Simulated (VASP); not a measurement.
A run of VASP 6.6.1:

The input INCAR:

```
  ALGO = Normal
  EDIFF = 1E-7
  ENCUT = 520
  GGA = PE
  ISIF = 2
  ISMEAR = -1
  LASPH = True
  LCHARG = False
  LREAL = False
  LWAVE = False
  NBANDS = 26
  NELM = 80
  PREC = Accurate
  SIGMA = 0.05
```

File KPOINTS:

```
k-points
0
Gamma
  10 10 10
```

Contents of POSCAR:

```
HfW2
1.0
    0.0000000000      2.3735311903      6.9009619619
    1.6182010000      0.0000000000      6.9009619619
    1.6182010000      2.3735311903      0.0000000000
W Hf
2 1
Direct
    0.6732815000      0.6732815000      0.3267185000
    0.3267185000      0.3267185000      0.6732815000
    0.0000000000      0.0000000000      0.0000000000
```

Potentials or basis: VASP PAW PBE potentials, release 64 (W_sv, Hf_pv).

Launch:

```bash
$ cat potpaw_PBE.64/W_sv/POTCAR potpaw_PBE.64/Hf_pv/POTCAR > POTCAR
$ mpirun -np 1 vasp_std > vasp.out
```

Hardware: 1 thread of Intel(R) Xeon(R) Platinum 8559C (Emerald Rapids), with other jobs on the host.

Q: Estimate the wall time of this run.

A: It took 5 min on 1 thread of Intel(R) Xeon(R) Platinum 8559C (Emerald Rapids), on a shared host, peak memory 0.4 GiB. Counts: scf iterations 16, k points 171.
